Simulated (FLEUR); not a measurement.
# ZrSe2 (P-3m1) in FLEUR: a series of runs

The runs below take ZrSe2 through band structure, equation of state, with LDA.

Program: FLEUR MaX-R8.1 (later development tree). These are calculated values, not measurements. Logs are shortened: lines on timing, memory, paths and dates and some standing lists are left out, and cuts for length are marked.

**Measured values to compare with.**

From “Stress-Tuned Optical Transitions in Layered 1T-MX2 (M= Hf, Zr, Sn; X= S, Se) Crystals”, 2022, arxiv:2210.12074, for a bulk crystal of ZrSe2: band gap 1.2 eV (indirect).

How close the calculation comes is told below.

### Step 1. The structure

Symmetry: P-3m1, No. 164, trigonal system. The conventional cell has a = 3.798 Å, b = 3.798 Å, c = 6.192 Å, α = 90.00°, β = 90.00°, γ = 120.00°. Around Zr (site symmetry -3m) lie 6 Se at 2.68 Å. Se (site symmetry 3m) has 3 Zr at 2.68 Å as nearest neighbours.

### Step 2. Band structure, LDA

inp.xml reads:

```xml
<?xml version="1.0" encoding="UTF-8" standalone="no"?>
<fleurInput fleurInputVersion="0.39">
   <comment>
      ZrSe2                                                                                               
   </comment>
   <calculationSetup>
      <cutoffs Kmax="4.54" Gmax="14.1" GmaxXC="14.1" numbands="0"/>
      <scfLoop itmax="60" minDistance="0.00001" maxIterBroyd="15" imix="Anderson" alpha="0.05" precondParam="0.0" spinf="2.0" sdNocoIR="T"/>
      <coreElectrons ctail="T" frcor="F" kcrel="0" coretail_lmax="0"/>
      <xcFunctional name="vwn" relativisticCorrections="F"/>
      <magnetism jspins="1"/>
      <soc l_soc="F" theta="0.0" phi="0.0" spav="F"/>
      <expertModes spex="0" secvar="F"/>
      <geometryOptimization l_f="F" forcealpha="1.0" forcemix="BFGS" epsdisp="0.00001" epsforce="0.00001"/>
      <ldaU l_linMix="F" mixParam="0.05" spinf="1.0"/>
   </calculationSetup>
   <cell>
      <bzIntegration valenceElectrons="44.0" mode="hist" fermiSmearingEnergy="0.00183747">
         <kPointListSelection listName="default-1"/>
         <!-- k-points included here -->
         <xi:include xmlns:xi="http://www.w3.org/2001/XInclude" href="kpts.xml"> </xi:include>
      </bzIntegration>
      <!-- symmetry operations included here -->
      <xi:include xmlns:xi="http://www.w3.org/2001/XInclude" href="sym.xml"> </xi:include>
      <bulkLattice scale="1.0">
         <bravaisMatrix>
[... 32 lines left out ...]
         <energyParameters s="4" p="4" d="4" f="4"/>
         <lo type="SCLO" l="2" n="3" eDeriv="0"/>
         <lo type="SCLO" l="0" n="4" eDeriv="2"/>
         <lo type="SCLO" l="1" n="4" eDeriv="2"/>
         <lo type="SCLO" l="3" n="4" eDeriv="2"/>
      </species>
   </atomSpecies>
   <atomGroups>
      <atomGroup species="Zirconium (Zr)">
         <relPos label="                   1">.0000000000 .0000000000 .0000000000</relPos>
         <force calculate="T" relaxXYZ="TTT"/>
      </atomGroup>
      <atomGroup species="Selenium (Se)">
         <relPos label="                   2">-1.000/3.000 1.000/3.000 -1.000/4.000</relPos>
         <relPos label="                   3">1.000/3.000 -1.000/3.000 1.000/4.000</relPos>
         <force calculate="T" relaxXYZ="TTT"/>
      </atomGroup>
   </atomGroups>
   <output dos="F" band="F" slice="F">
      <checks vchk="F" cdinf="F"/>
      <bandDOS minEnergy="-.5*Htr" maxEnergy="0.5*Htr" sigma="0.015" storeEVData="T"/>
      <vacuumDOS vacdos="F" integ="F" star="F" nstars="0" locx1="0.0" locy1="0.0" locx2="0.0" locy2="0.0" nstm="0" tworkf="0.0"/>
      <unfoldingBand unfoldBand="F" supercellX="1" supercellY="1" supercellZ="1"/>
      <plotting iplot="0" polar="F">
         <plot TwoD="T" vec1="  1.0  0.0  0.0" vec2="  0.0  1.0  0.0" vec3="  0.0  0.0  1.0" zero="  0.0  0.0  0.0" file="plot"/>
      </plotting>
      <chargeDensitySlicing numkpt="0" minEigenval="0.0" maxEigenval="0.0" nnne="0" pallst="F"/>
      <specialOutput eonly="F"/>
      <moessbauerParams electricFieldGradient="T" isomerShift="T" coreHyperfine="T" valenceHyperfine="T"/>
      <magneticCircularDichroism mcd="F" energyLo="-10.0" energyUp="0.0"/>
   </output>
  <!-- We include the file relax.xml here to enable relaxations (see documentation) -->
  <xi:include xmlns:xi="http://www.w3.org/2001/XInclude" href="relax.xml"> <xi:fallback/> </xi:include>
</fleurInput>
```

crystal.txt reads:

```
ZrSe2
&input cartesian=F /
3.7980000000  0.0000000000  0.0000000000
-1.8990000000  3.2891644836  0.0000000000
0.0000000000  0.0000000000  6.1920000000
1.8897261246
1.0 1.0 1.0

3
40 0.0000000000  0.0000000000  0.0000000000
34 0.6666666667  0.3333333333  0.7500000000
34 0.3333333333  0.6666666667  0.2500000000

&kpt div1=8 div2=8 div3=5 gamma=T /
```

inp.xml (bands) reads:

```
<?xml version="1.0" encoding="UTF-8" standalone="no"?>
<fleurInput fleurInputVersion="0.39">
   <comment>
      ZrSe2                                                                                               
   </comment>
   <calculationSetup>
      <cutoffs Kmax="4.54" Gmax="14.1" GmaxXC="14.1" numbands="0"/>
      <scfLoop itmax="60" minDistance="0.00001" maxIterBroyd="15" imix="Anderson" alpha="0.05" precondParam="0.0" spinf="2.0" sdNocoIR="T"/>
      <coreElectrons ctail="T" frcor="F" kcrel="0" coretail_lmax="0"/>
      <xcFunctional name="vwn" relativisticCorrections="F"/>
      <magnetism jspins="1"/>
      <soc l_soc="F" theta="0.0" phi="0.0" spav="F"/>
      <expertModes spex="0" secvar="F"/>
      <geometryOptimization l_f="F" forcealpha="1.0" forcemix="BFGS" epsdisp="0.00001" epsforce="0.00001"/>
      <ldaU l_linMix="F" mixParam="0.05" spinf="1.0"/>
   </calculationSetup>
   <cell>
      <bzIntegration valenceElectrons="44.0" mode="hist" fermiSmearingEnergy="0.00183747">
         <kPointListSelection listName="path-1"/>
         <!-- k-points included here -->
         <xi:include xmlns:xi="http://www.w3.org/2001/XInclude" href="kpts.xml"> </xi:include>
      </bzIntegration>
      <!-- symmetry operations included here -->
      <xi:include xmlns:xi="http://www.w3.org/2001/XInclude" href="sym.xml"> </xi:include>
      <bulkLattice scale="1.0">
         <bravaisMatrix>
[... 31 lines left out ...]
         </electronConfig>
         <energyParameters s="4" p="4" d="4" f="4"/>
         <lo type="SCLO" l="2" n="3" eDeriv="0"/>
         <lo type="SCLO" l="0" n="4" eDeriv="2"/>
         <lo type="SCLO" l="1" n="4" eDeriv="2"/>
         <lo type="SCLO" l="3" n="4" eDeriv="2"/>
      </species>
   </atomSpecies>
   <atomGroups>
      <atomGroup species="Zirconium (Zr)">
         <relPos label="                   1">.0000000000 .0000000000 .0000000000</relPos>
         <force calculate="T" relaxXYZ="TTT"/>
      </atomGroup>
      <atomGroup species="Selenium (Se)">
         <relPos label="                   2">-1.000/3.000 1.000/3.000 -1.000/4.000</relPos>
         <relPos label="                   3">1.000/3.000 -1.000/3.000 1.000/4.000</relPos>
         <force calculate="T" relaxXYZ="TTT"/>
      </atomGroup>
   </atomGroups>
   <output dos="F" band="T" slice="F">
      <checks vchk="F" cdinf="F"/>
      <bandDOS minEnergy="-.5*Htr" maxEnergy="0.5*Htr" sigma="0.015" storeEVData="T"/>
      <vacuumDOS vacdos="F" integ="F" star="F" nstars="0" locx1="0.0" locy1="0.0" locx2="0.0" locy2="0.0" nstm="0" tworkf="0.0"/>
      <unfoldingBand unfoldBand="F" supercellX="1" supercellY="1" supercellZ="1"/>
      <plotting iplot="0" polar="F">
         <plot TwoD="T" vec1="  1.0  0.0  0.0" vec2="  0.0  1.0  0.0" vec3="  0.0  0.0  1.0" zero="  0.0  0.0  0.0" file="plot"/>
      </plotting>
      <chargeDensitySlicing numkpt="0" minEigenval="0.0" maxEigenval="0.0" nnne="0" pallst="F"/>
      <specialOutput eonly="F"/>
      <moessbauerParams electricFieldGradient="T" isomerShift="T" coreHyperfine="T" valenceHyperfine="T"/>
      <magneticCircularDichroism mcd="F" energyLo="-10.0" energyUp="0.0"/>
   </output>
  <!-- We include the file relax.xml here to enable relaxations (see documentation) -->
  <xi:include xmlns:xi="http://www.w3.org/2001/XInclude" href="relax.xml"> <xi:fallback/> </xi:include>
</fleurInput>
```

Potentials or basis: all-electron, FLAPW.

Run with:

```bash
$ inpgen -f crystal.txt -profile fastHighL
$ # inp.xml edited to the form shown
$ fleur_MPI
$ fleur_MPI   # second run, on inp.xml (bands)
```

Output:

```text
Welcome to FLEUR        (www.flapw.de)
      MaX-Release 8.1          (www.max-centre.eu)

 ========== k-point set info ==========
 Selected k-point list: default-1
 k-point list type: mesh
 8 x 8 x 5
 Number of k points: 40

 ------------Calculation Setup---------------------------
 Number of MPI-tasks      :            1
 Number of PE/node        :            1
 Number of OMP-threads    :            1
 Most efficient MPI parallelization for:
           1           2           4           5           8          10          20          40
 Additional eigenvalue parallelization possible
 Number of basis functions:          946
 Approximate size of matrices (H+S) per k-point:         0.013 GB
 --------------------------------------------------------
 Iteration:     1   Distance:       6.77525901 me/bohr^3
 Iteration:     2   Distance:       6.15860432 me/bohr^3
 Iteration:     3   Distance:       3.02838211 me/bohr^3
 Iteration:     4   Distance:       2.80987537 me/bohr^3
 Iteration:     5   Distance:       1.42494683 me/bohr^3
 Iteration:     6   Distance:       0.82918522 me/bohr^3
 Iteration:     7   Distance:       0.57928953 me/bohr^3
 Iteration:     8   Distance:       0.08226457 me/bohr^3
 Iteration:     9   Distance:       0.07281206 me/bohr^3
 Iteration:    10   Distance:       0.01546348 me/bohr^3
 Iteration:    11   Distance:       0.00654430 me/bohr^3
 Iteration:    12   Distance:       0.00412875 me/bohr^3
 Iteration:    13   Distance:       0.00055909 me/bohr^3
 Iteration:    14   Distance:       0.00051952 me/bohr^3
 Iteration:    15   Distance:       0.00003584 me/bohr^3
 Iteration:    16   Distance:       0.00003238 me/bohr^3
 Iteration:    17   Distance:       0.00002099 me/bohr^3
 Iteration:    18   Distance:       0.00000467 me/bohr^3

 ********************************************************************
 Run finished successfully
 Stop message:
   all done
 ********************************************************************
```

It took 3.5 min on 1 thread of Arm Neoverse V2, shared host; peak memory 0.1 GiB.

Results:

- Free energy: -229927.3942 eV
- Band gap on the k mesh: 0.33 eV, indirect (least direct gap 0.98 eV)
- Band gap along the path: 0.29 eV, indirect (least direct gap 0.98 eV)
- Valence electrons inside the program's atomic spheres: Zr 9.72; Se 13.83 (radii Zr 2.54, Se 2.16 bohr)

Levels at the corners of the path, in eV from the valence-band top:
```csv
point,band 20,band 21,band 22,band 23,band 24,band 25
Γ,-0.06,-0.06,-0.01,0.98,0.98,1.49
M,-2.51,-2.16,-1.37,0.49,2.43,2.77
K,-2.33,-2.33,-1.75,1.61,2.53,2.53
Γ,-0.06,-0.06,-0.01,0.98,0.98,1.49
A,-2.12,-0.22,-0.22,0.95,0.95,1.87
L,-2.54,-1.05,-0.98,0.29,2.43,2.75
H,-2.39,-2.01,-2.01,1.67,2.12,2.12
A,-2.12,-0.22,-0.22,0.95,0.95,1.87
L,-2.54,-1.05,-0.98,0.29,2.43,2.75
M,-2.51,-2.16,-1.37,0.49,2.43,2.77
K,-2.33,-2.33,-1.75,1.61,2.53,2.53
H,-2.39,-2.01,-2.01,1.67,2.12,2.12
```

Core levels (eV from the Fermi level):
| atom | levels |
| --- | --- |
| 1 Zr | 1s1/2 -17786.3, 2s1/2 -2460.3, 2p1/2 -2253.5, 2p3/2 -2167.8, 3s1/2 -398.4, 3p1/2 -321.4, 3p3/2 -307.7, 3d3/2 -171.3, 3d5/2 -168.8 |
| 2 Se | 1s1/2 -12473.2, 2s1/2 -1597.7, 2p1/2 -1434.1, 2p3/2 -1392.4, 3s1/2 -206.4, 3p1/2 -150.4, 3p3/2 -144.5 |
| 3 Se | 1s1/2 -12473.2, 2s1/2 -1597.7, 2p1/2 -1434.1, 2p3/2 -1392.4, 3s1/2 -206.4, 3p1/2 -150.4, 3p3/2 -144.5 |

### Step 3. Equation of state, LDA, 24.24 Å³/atom (volume scaled by 0.94)

Changes to inp.xml since step 2:

```diff
@@ -6,3 +6,3 @@
    <calculationSetup>
-      <cutoffs Kmax="4.54" Gmax="14.1" GmaxXC="14.1" numbands="0"/>
+      <cutoffs Kmax="4.69" Gmax="14.5" GmaxXC="14.5" numbands="0"/>
       <scfLoop itmax="60" minDistance="0.00001" maxIterBroyd="15" imix="Anderson" alpha="0.05" precondParam="0.0" spinf="2.0" sdNocoIR="T"/>
@@ -24,3 +24,3 @@
       <xi:include xmlns:xi="http://www.w3.org/2001/XInclude" href="sym.xml"> </xi:include>
-      <bulkLattice scale="1.0">
+      <bulkLattice scale="0.9795861087">
          <bravaisMatrix>
@@ -34,3 +34,3 @@
       <species name="Zirconium (Zr)" element="Zr" atomicNumber="40">
-         <mtSphere radius="2.54" gridPoints="839" logIncrement="0.015"/>
+         <mtSphere radius="2.46" gridPoints="839" logIncrement="0.015"/>
          <atomicCutoffs lmax="10" lnonsphr="8"/>
@@ -50,3 +50,3 @@
       <species name="Selenium (Se)" element="Se" atomicNumber="34">
-         <mtSphere radius="2.16" gridPoints="715" logIncrement="0.017"/>
+         <mtSphere radius="2.09" gridPoints="715" logIncrement="0.017"/>
          <atomicCutoffs lmax="9" lnonsphr="7"/>
```

Potentials or basis: all-electron, FLAPW.

Run with:

```bash
$ inpgen -f crystal.txt -profile fastHighL
$ # inp.xml edited to the form shown
$ fleur_MPI
```

Output:

```text
Welcome to FLEUR        (www.flapw.de)
      MaX-Release 8.1          (www.max-centre.eu)

 ========== k-point set info ==========
 Selected k-point list: default-1
 k-point list type: mesh
 8 x 8 x 5
 Number of k points: 40

 ------------Calculation Setup---------------------------
 Number of MPI-tasks      :            1
 Number of PE/node        :            1
 Number of OMP-threads    :            1
 Most efficient MPI parallelization for:
           1           2           4           5           8          10          20          40
 Additional eigenvalue parallelization possible
 Number of basis functions:          970
 Approximate size of matrices (H+S) per k-point:         0.014 GB
 --------------------------------------------------------
 Iteration:     1   Distance:       6.81864217 me/bohr^3
 Iteration:     2   Distance:       6.23816158 me/bohr^3
 Iteration:     3   Distance:       2.70349892 me/bohr^3
 Iteration:     4   Distance:       1.76909029 me/bohr^3
 Iteration:     5   Distance:       0.95297749 me/bohr^3
 Iteration:     6   Distance:       0.63571581 me/bohr^3
 Iteration:     7   Distance:       0.27501661 me/bohr^3
 Iteration:     8   Distance:       0.08566627 me/bohr^3
 Iteration:     9   Distance:       0.03048482 me/bohr^3
 Iteration:    10   Distance:       0.01568142 me/bohr^3
 Iteration:    11   Distance:       0.00450641 me/bohr^3
 Iteration:    12   Distance:       0.00271736 me/bohr^3
 Iteration:    13   Distance:       0.00050923 me/bohr^3
 Iteration:    14   Distance:       0.00004252 me/bohr^3
 Iteration:    15   Distance:       0.00003473 me/bohr^3
 Iteration:    16   Distance:       0.00003180 me/bohr^3
 Iteration:    17   Distance:       0.00001854 me/bohr^3
 Iteration:    18   Distance:       0.00000612 me/bohr^3

 ********************************************************************
 Run finished successfully
 Stop message:
   all done
 ********************************************************************
```

out.xml (last iteration):

```text
<iteration numberForCurrentRun="   18" overallNumber="   18">
         <energyParameters units="Htr">
            <atomicEP atomType="1" spin="1" branch="5s" branchLowest="-1.49" branchHighest="2.47" value="0.0862221793"/>
            <atomicEP atomType="1" spin="1" branch="5p" branchLowest="-0.61" branchHighest="3.14" value="0.1962067692"/>
            <atomicEP atomType="1" spin="1" branch="4d" branchLowest="-5.97" branchHighest="0.78" value="0.2094637546"/>
            <atomicEP atomType="1" spin="1" branch="4f" branchLowest="-9.99" branchHighest="2.19" value="0.4458784966"/>
[... 127 lines left out ...]
            </atomTypeDependentContributions>
            <tkbTimesEntropy value="0.0000479024"/>
            <freeEnergy value="-8449.6766318433"/>
            <extrapolationTo0K value="-8449.6766078920"/>
         </totalEnergy>
         <densityConvergence units="me/bohr^3">
            <chargeDensity spin="1" distance="0.0000061199"/>
         </densityConvergence>
      </iteration>
```

Wall time 3.2 min (1 thread of Arm Neoverse V2, shared host); peak memory 0.1 GiB.

Results:

| Property | Result |
| --- | --- |
| Free energy | -229927.4145 eV |
| Band gap on the k mesh | 0.26 eV, indirect (least direct gap 0.97 eV) |
| Valence electrons inside the program's atomic spheres | Zr 9.62; Se 13.62 (radii Zr 2.46, Se 2.09 bohr) |

Caveat: an odd mesh through Γ misses points on the zone boundary, where band edges often lie.

### Step 4. Equation of state, LDA, 24.75 Å³/atom (volume scaled by 0.96)

Changes to inp.xml since step 3:

```diff
@@ -24,3 +24,3 @@
       <xi:include xmlns:xi="http://www.w3.org/2001/XInclude" href="sym.xml"> </xi:include>
-      <bulkLattice scale="0.9795861087">
+      <bulkLattice scale="0.9864848297">
          <bravaisMatrix>
```

Run with:

```bash
$ inpgen -f crystal.txt -profile fastHighL
$ # inp.xml edited to the form shown
$ fleur_MPI
```

Run time: 3.4 min. Hardware: 1 thread of Arm Neoverse V2, shared host; peak memory 0.11 GiB.

It converged, with:

```yaml
Free_energy: -229927.4242 eV
Band_gap_on_the_k_mesh: 0.29 eV, indirect (least direct gap 0.98 eV)
Valence_electrons_inside_the_program's_atomic_spheres: Zr 9.59; Se 13.61 (radii Zr 2.46, Se 2.09 bohr)
```

Caveat: an odd mesh through Γ misses points on the zone boundary, where band edges often lie.

### Step 5. Equation of state, LDA, 25.78 Å³/atom

Changes to inp.xml since step 4:

```diff
@@ -24,3 +24,3 @@
       <xi:include xmlns:xi="http://www.w3.org/2001/XInclude" href="sym.xml"> </xi:include>
-      <bulkLattice scale="0.9864848297">
+      <bulkLattice scale="1.0000000000">
          <bravaisMatrix>
```

Run with:

```bash
$ inpgen -f crystal.txt -profile fastHighL
$ # inp.xml edited to the form shown
$ fleur_MPI
```

Wall time 3.7 min (1 thread of Arm Neoverse V2, shared host); peak memory 0.11 GiB.

It converged, with:

| Item | Value |
| --- | --- |
| Free energy | -229927.3928 eV |
| Band gap on the k mesh | 0.33 eV, indirect (least direct gap 0.98 eV) |
| Valence electrons inside the program's atomic spheres | Zr 9.52; Se 13.59 (radii Zr 2.46, Se 2.09 bohr) |

Caveat: an odd mesh through Γ misses points on the zone boundary, where band edges often lie.

### Step 6. Equation of state, LDA, 26.82 Å³/atom (volume scaled by 1.04)

Changes to inp.xml since step 5:

```diff
@@ -24,3 +24,3 @@
       <xi:include xmlns:xi="http://www.w3.org/2001/XInclude" href="sym.xml"> </xi:include>
-      <bulkLattice scale="1.0000000000">
+      <bulkLattice scale="1.0131594038">
          <bravaisMatrix>
```

Potentials or basis: all-electron, FLAPW.

Run with:

```bash
$ inpgen -f crystal.txt -profile fastHighL
$ # inp.xml edited to the form shown
$ fleur_MPI
```

Run time: 4 min. Hardware: 1 thread of Arm Neoverse V2, shared host; peak memory 0.11 GiB.

It converged, with:

```yaml
Free_energy: -229927.3046 eV
Band_gap_on_the_k_mesh: 0.37 eV, indirect (least direct gap 0.98 eV)
Valence_electrons_inside_the_program's_atomic_spheres: Zr 9.47; Se 13.57 (radii Zr 2.46, Se 2.09 bohr)
```

Caveat: an odd mesh through Γ misses points on the zone boundary, where band edges often lie.

### Step 7. Equation of state, LDA, 27.33 Å³/atom (volume scaled by 1.06)

Changes to inp.xml since step 6:

```diff
@@ -24,3 +24,3 @@
       <xi:include xmlns:xi="http://www.w3.org/2001/XInclude" href="sym.xml"> </xi:include>
-      <bulkLattice scale="1.0131594038">
+      <bulkLattice scale="1.0196128224">
          <bravaisMatrix>
```

Run with:

```bash
$ inpgen -f crystal.txt -profile fastHighL
$ # inp.xml edited to the form shown
$ fleur_MPI
```

Run time: 4.2 min. Hardware: 1 thread of Arm Neoverse V2, shared host; peak memory 0.11 GiB.

It converged, with:

```
Free energy                                           : -229927.2427 eV
Band gap on the k mesh                                : 0.39 eV, indirect (least direct gap 0.98 eV)
Valence electrons inside the program's atomic spheres : Zr 9.45; Se 13.56 (radii Zr 2.46, Se 2.09 bohr)
```

Caveat: an odd mesh through Γ misses points on the zone boundary, where band edges often lie.

### Step 8. Equation of state, LDA

This step only gathers the single runs of the series.

Results:

```yaml
Equilibrium_volume: 24.77 Å³/atom
Bulk_modulus_at_fixed_shape_and_positions: 87 GPa
Pressure_derivative_of_the_bulk_modulus: "4.2 (rough: it moves with the points fitted)"
```

Energy against volume, from the lowest point:
```tsv
volume (Å³/atom)	energy (meV/atom)
24.237	3.24
24.753	0.00
25.784	10.46
26.815	39.87
27.331	60.49
```

Caveat: the cell was scaled at fixed shape and fractional positions, which overstates the stiffness of a crystal with free parameters, most of all of layers and chains.

(Continued in part 2 of 2.)
